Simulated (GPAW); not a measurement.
# InP (F-43m) in GPAW: notebook, part 2 of 2

GPAW 26.7.0.

## (6) Band structure, OLYP, spin-orbit coupling, no magnetisation

File run.py:

```python
import numpy as np
from ase.dft.bandgap import bandgap
from ase.io import read, write
from ase.units import GPa
from gpaw import GPAW, PW, setup_paths
from gpaw.spinorbit import soc_eigenstates

setup_paths.insert(0, '.')

atoms = read('InP.cif')

calc = GPAW(mode=PW(600),
            xc='GGA_X_OPTX+GGA_C_LYP',
            kpts={'size': (6, 6, 6), 'gamma': True},
            occupations={'name': 'fermi-dirac', 'width': 0.05},
            nbands=18,
            convergence={'density': 1e-05, 'energy': 1e-05},
            eigensolver='davidson',
            maxiter=150,
            txt='gpaw.txt')
atoms.calc = calc
energy = atoms.get_potential_energy()
forces = atoms.get_forces()
stress = atoms.get_stress()
calc.write('gs.gpw')
write('result.traj', atoms)
print(f'Energy: {energy:.6f} eV')
print('Forces (eV/A):')
print(forces.round(4))
print('Stress (GPa):', (stress / GPa).round(3))
print('Fermi level:', round(calc.get_fermi_level(), 4), 'eV')
print(f'Gap: {bandgap(calc)[0]:.4f} eV, direct: {bandgap(calc, direct=True)[0]:.4f} eV')

path = atoms.cell.bandpath('GXWKGLUWLK,UX', npoints=100, eps=1e-4)
bs_calc = calc.fixed_density(kpts=path, symmetry='off', nbands=30,
                             convergence={'bands': 'CBM+6.0', 'eigenstates': 1e-6}, txt='bands.txt')
bs = bs_calc.band_structure()
bs.write('bs.json')
print(f'Gap on the path: {bandgap(bs_calc)[0]:.4f} eV')

soc = soc_eigenstates(bs_calc, theta=0, phi=0)
np.savetxt('soc_bands.dat', soc.eigenvalues(), fmt='%.4f')
mesh = soc_eigenstates('gs.gpw', theta=0, phi=0)
np.savetxt('soc_mesh.dat', mesh.eigenvalues(), fmt='%.4f')
print('Fermi level with spin-orbit coupling:', round(mesh.fermi_level, 4), 'eV')
```

File InP.cif:

```cif
data_InP
_cell_length_a 4.14435284
_cell_length_b 4.14435284
_cell_length_c 4.14435284
_cell_angle_alpha 60.00000000
_cell_angle_beta 60.00000000
_cell_angle_gamma 60.00000000
_space_group_name_H-M_alt 'P1'
_space_group_name_Hall 'P 1'
_space_group_IT_number 1
loop_
_space_group_symop_operation_xyz
'x,y,z'
loop_
_atom_site_label
_atom_site_type_symbol
_atom_site_symmetry_multiplicity
_atom_site_Wyckoff_symbol
_atom_site_fract_x
_atom_site_fract_y
_atom_site_fract_z
_atom_site_occupancy
In1 In 1 a 0.0000000000 0.0000000000 0.0000000000 1
P1 P 1 a 0.7500000000 0.7500000000 0.7500000000 1
```

Potentials or basis: PAW data sets generated in the run's folder for this functional, pw.

Command:

```console
> gpaw-setup -f GGA_X_OPTX+GGA_C_LYP In P
> OMP_NUM_THREADS=1 python run.py
```

gpaw.txt:

```text
__  _  _
 | _ |_)|_||  |
 |__||  | ||/\| - 26.7.0

Input parameters:
  mode=PW(ecut=600.0),
  convergence={'density': 1e-05, 'energy': 1e-05},
  eigensolver=Davidson(niter=2),
  kpts=MonkhorstPack(size=(6, 6, 6), gamma=True),
  maxiter=150,
  nbands=18,
  occupations=Occupations(name='fermi-dirac', width=0.05),
  xc=XC(name='GGA_X_OPTX+GGA_C_LYP')

Diagonalizing LCAO Hamiltonian
Converting LCAO to pw mode

                         P

       In

Atoms  # Å, Bohr magnetons
|   | symbol |        x |        y |        z |    initial magnetic moments |
|---|--------|----------|----------|----------|-----------------------------|
| 0 |     In | 0.000000 | 0.000000 | 0.000000 | ( 0.0000,  0.0000,  0.0000) |
| 1 |      P | 6.216529 | 3.589115 | 2.537887 | ( 0.0000,  0.0000,  0.0000) |

Unit cell  # Å
| periodic |        x |        y |        z |  lengths |    angles |
|----------|----------|----------|----------|----------|-----------|
|      yes | 4.144353 | 0.000000 | 0.000000 | 4.144353 | 60.000000 |
|      yes | 2.072176 | 3.589115 | 0.000000 | 4.144353 | 60.000000 |
|      yes | 2.072176 | 1.196372 | 3.383850 | 4.144353 | 60.000000 |

Number of symmetries: 24
Symmetry operations  # r_c * U_cc + t_c -> r_c
|    | kind |            matrix            |
|----|------|------------------------------|
|  0 |  E   |  1, 0, 0,  0, 1, 0,  0, 0, 1 |
|  1 |  σ   |  1, 0, 0,  0, 0, 1,  0, 1, 0 |
|  2 |  σ   |  1, 0,-1,  0, 1,-1,  0, 0,-1 |
|  3 |  C3  |  1, 0,-1,  0, 0,-1,  0, 1,-1 |
|  4 |  C3  |  1,-1, 0,  0,-1, 1,  0,-1, 0 |
|  5 |  σ   |  1,-1, 0,  0,-1, 0,  0,-1, 1 |
|  6 |  σ   |  0, 1, 0,  1, 0, 0,  0, 0, 1 |
|  7 |  C3  |  0, 1, 0,  0, 0, 1,  1, 0, 0 |
|  8 |  C2  |  0, 1,-1,  1, 0,-1,  0, 0,-1 |
|  9 |  S4  |  0, 1,-1,  0, 0,-1,  1, 0,-1 |
| 10 |  C3  |  0, 0, 1,  1, 0, 0,  0, 1, 0 |
| 11 |  σ   |  0, 0, 1,  0, 1, 0,  1, 0, 0 |
| 12 |  S4  |  0, 0,-1,  1, 0,-1,  0, 1,-1 |
| 13 |  C3  |  0, 0,-1,  0, 1,-1,  1, 0,-1 |
| 14 |  S4  |  0,-1, 1,  1,-1, 0,  0,-1, 0 |
| 15 |  C2  |  0,-1, 1,  0,-1, 0,  1,-1, 0 |
| 16 |  C3  |  0,-1, 0,  1,-1, 0,  0,-1, 1 |
| 17 |  S4  |  0,-1, 0,  0,-1, 1,  1,-1, 0 |
| 18 |  S4  | -1, 1, 0, -1, 0, 1, -1, 0, 0 |
| 19 |  C3  | -1, 1, 0, -1, 0, 0, -1, 0, 1 |
| 20 |  C3  | -1, 0, 1, -1, 1, 0, -1, 0, 0 |
| 21 |  S4  | -1, 0, 1, -1, 0, 0, -1, 1, 0 |
| 22 |  σ   | -1, 0, 0, -1, 1, 0, -1, 0, 1 |
| 23 |  C2  | -1, 0, 0, -1, 0, 1, -1, 1, 0 |

BZ-sampling:
  Number of BZ points: 216
  Number of IBZ points: 16

  Monkhorst-Pack size: [6, 6, 6]
  Monkhorst-Pack shift: [0.08333333333333333, 0.08333333333333333, 0.08333333333333333]

K-points  # in reciprocal-cell coordinates
|     |                                coordinates |     weight |
|-----|--------------------------------------------|------------|
|   0 | (  0.00000000,   0.00000000,   0.00000000) | 0.00462963 |
|   1 | (  0.16666667,   0.16666667,   0.00000000) | 0.02777778 |
|   2 | (  0.16666667,   0.16666667,   0.16666667) | 0.03703704 |
[... 80 lines left out ...]

    Using partial waves for P as LCAO basis

Reference energy: -169346.325106  # eV

eigensolver:
  Davidson
  Converge bands: occupied
  niter=2

density mixing:
  MSR1-Mixer
  Pratt-step length: 0.05
  Maximum mixing coefficient: 0.75
  Old densities: 10
  SVD Regularization: 0.005
  Good broyden scale: 1.0
  Trust region scale: 1.0
  Backstep threshold: 4.0
  History deletion threshold: 6.0
  Fourier metric: weight=20.0, sigma=0.015

occupation numbers:
  Fermi-Dirac:
    width: 0.0500  # eV

poisson solver:
  ecut: 4800.0  # eV

xc functional:
  name: GGA_X_OPTX+GGA_C_LYP with 2 nearest neighbor stencil

convergence criteria:
- Maximum integral of absolute [dens]ity change: 1e-05 electrons / valence electron
- Maximum [total energy] change in last 3 cyles: 1e-05 eV / valence electron
- Maximum integral of absolute [eigenst]ate change: 4e-08 eV^2 / valence electron
maximum number of iterations: 150

SCF iterations
|iter     | |      energy | eigst |  dens |
|---------|-|-------------|-------|-------|
|iter:   1| |   -7.721598 | -0.27 |       |
|iter:   2| |   -7.643313 | -1.96 | -1.08 |
|iter:   3| |   -7.375729 | -1.67 | -1.12 |
|iter:   4| |   -7.384664 | -2.99 | -1.74 |
|iter:   5| |   -7.387962 | -3.63 | -2.18 |
|iter:   6| |   -7.388459 | -4.45 | -2.88 |
|iter:   7| |   -7.388570 | -4.99 | -3.31 |
|iter:   8| |   -7.388575c| -5.97 | -4.03 |
|iter:   9| |   -7.388576c| -6.64 | -4.54 |
|iter:  10| |   -7.388576c| -7.55c| -5.09c|

Converged in 10 steps
Energy contributions relative to reference atoms: (reference = -169346.325106)

Energy contributions:
  Kinetic:          25.062490
  Coulomb:         -22.567207
  Zero:              0.154194
  External:          0.000000
  Xc:              -10.038052
  Entropy:          -0.000001
  Spinorbit:         0.000000
  ----------------------------
  Free energy:      -7.388576
  Extrapolated:     -7.388576

dipole moment: (-23.721424, -13.695571, -9.684231)  # |e|*Ang

Fermi level: 5.654
Eigenvalues  # (at kpt = [0.000, 0.000, 0.000])
| band index |      eig [eV] | occ [0-2] |
|------------|---------------|-----------|
|          0 |        -9.294 |     2.000 |
|          1 |        -9.294 |     2.000 |
|          2 |        -9.294 |     2.000 |
|          3 |        -9.152 |     2.000 |
|          4 |        -9.152 |     2.000 |
|          5 |        -6.311 |     2.000 |
[... 10 lines left out ...]
|         16 |        16.800 |     0.000 |
|         17 |        16.800 |     0.000 |

Gap: 1.037 eV
Transition (v -> c):
  (s=0, k=0, n=8, [0.00, 0.00, 0.00]) -> (s=0, k=0, n=9, [0.00, 0.00, 0.00])
No difference between direct/indirect transitions

Forces  # eV/Ang
|        x |       y |        z |
|----------|---------|----------|
| -0.00000 | 0.00000 | -0.00000 |  # In   0
| -0.00000 | 0.00000 |  0.00000 |  # P    1

Stress tensor  # eV/Ang^3
|         x |         y |         z |
|-----------|-----------|-----------|
| -0.026195 |  0.000000 |  0.000000 |
|  0.000000 | -0.026195 | -0.000000 |
|  0.000000 |  0.000000 | -0.026195 |

# Writing to gs.gpw (mode='')
```

bands.txt:

```text
Diagonalizing LCAO Hamiltonian
Converting LCAO to pw mode
convergence criteria:
- Maximum integral of absolute [eigenst]ate change: 1e-06 eV^2 / valence electron
maximum number of iterations: 150

SCF iterations
|iter     | |      energy | eigst |  dens |
|---------|-|-------------|-------|-------|
[... 109 lines left out ...]
         [0.375     , 0.375     , 0.75      ],
         [0.625     , 0.25      , 0.625     ],
         [0.60416667, 0.20833333, 0.60416667],
         [0.58333333, 0.16666667, 0.58333333],
         [0.5625    , 0.125     , 0.5625    ],
         [0.54166667, 0.08333333, 0.54166667],
         [0.52083333, 0.04166667, 0.52083333],
         [0.5       , 0.        , 0.5       ]])),
  maxiter=150,
  nbands=30,
  occupations=Occupations(name='fermi-dirac', width=0.05),
  symmetry=Symmetry(point_group=False, time_reversal=False),
  xc=XC(name='GGA_X_OPTX+GGA_C_LYP')
```

Results:

* Free energy: -7.3886 eV
* Pressure: 4.2 GPa
* Band gap on the k mesh: 1.01 eV, direct
* Band gap along the path: 1.01 eV, direct

Levels at the corners of the path, in eV from the valence-band top:
```
point  band 14  band 15  band 16  band 17  band 18  band 19  band 20  band 21  band 22  band 23
    Γ    -0.10     0.00     0.00     0.00     0.00     1.01     1.01     3.84     3.84     4.34
    X    -5.67    -2.36    -2.36    -2.25    -2.25     2.15     2.15     2.52     2.52     9.53
    W    -5.52    -2.96    -2.87    -2.81    -2.75     4.42     4.45     4.59     4.61     5.63
    K    -5.52    -3.25    -3.15    -1.93    -1.92     2.65     2.66     4.56     4.59     7.55
    Γ    -0.10     0.00     0.00     0.00     0.00     1.01     1.01     3.84     3.84     4.34
    L    -5.61    -1.05    -1.05    -0.93    -0.93     1.74     1.74     4.84     4.84     5.03
    U    -5.52    -3.25    -3.15    -1.93    -1.92     2.65     2.66     4.56     4.59     7.55
    W    -5.52    -2.96    -2.87    -2.81    -2.75     4.42     4.45     4.59     4.61     5.63
    L    -5.61    -1.05    -1.05    -0.93    -0.93     1.74     1.74     4.84     4.84     5.03
    K    -5.52    -3.25    -3.15    -1.93    -1.92     2.65     2.66     4.56     4.59     7.55
    U    -5.52    -3.25    -3.15    -1.93    -1.92     2.65     2.66     4.56     4.59     7.55
    X    -5.67    -2.36    -2.36    -2.25    -2.25     2.15     2.15     2.52     2.52     9.53
```

Caveat: spin-orbit coupling was added after a scalar SCF, so levels and gaps hold it while energy, forces, pressure and moments don't; this program's spin-orbit splittings come out too wide for heavy elements.

## (7) The runs side by side

```csv
task,level,potentials or basis,spin,band path,band points,spin axis theta (degrees),spin axis phi (degrees),eigensolver,gap on the mesh (eV),pressure (GPa)
equation of state,SCAN+D3(BJ),"GPAW PAW data sets (gpaw-data 1.2.1), pw",off,-,-,-,-,-,-,-
band structure,SCAN,"GPAW PAW data sets (gpaw-data 1.2.1), pw","SOC, no magnetisation","GXWKGLUWLK,UX",60,90,0,-,1.02,0.9
equation of state,vdW-DF-cx,"GPAW PAW data sets (gpaw-data 1.2.1), pw",off,-,-,-,-,-,-,-
band structure,OLYP,"PAW data sets generated in the run's folder for this functional, pw","SOC, no magnetisation","GXWKGLUWLK,UX",100,0,0,davidson,1.01,4.2
```

Alike in all rows: cell as given; k mesh 6 × 6 × 6; cutoff (eV) 600; smearing fermi-dirac 0.05 eV.

Caveats: the PAW data sets were made with another functional, which shifts forces and pressure a little (some runs); spin-orbit coupling was added after a scalar SCF, so levels and gaps hold it while energy, forces, pressure and moments don't (some runs); this program's spin-orbit splittings come out too wide for heavy elements (some runs).

Total energies depend on the potentials used, so only differences within one code and one set of settings carry meaning.

## (8) Against experiment

Step 3. A measured gap of InP is 1.4236 eV (direct; 1.6 K; a printed reference work, data compilation); the calculated 1.02 eV misses it by -0.40 eV. The value is that of SCAN, without temperature or zero-point motion.

Step 5. Against the measured bulk modulus of InP, 71 GPa (a printed reference work, data compilation), the calculated 65 GPa is off by -7.8 %. The fit is for a static lattice scaled at fixed shape and fixed fractional positions.

Step 6. A measured gap of InP is 1.4236 eV (direct; 1.6 K; a printed reference work, data compilation); the calculated 1.01 eV misses it by -0.42 eV. The value is that of OLYP, without temperature or zero-point motion.
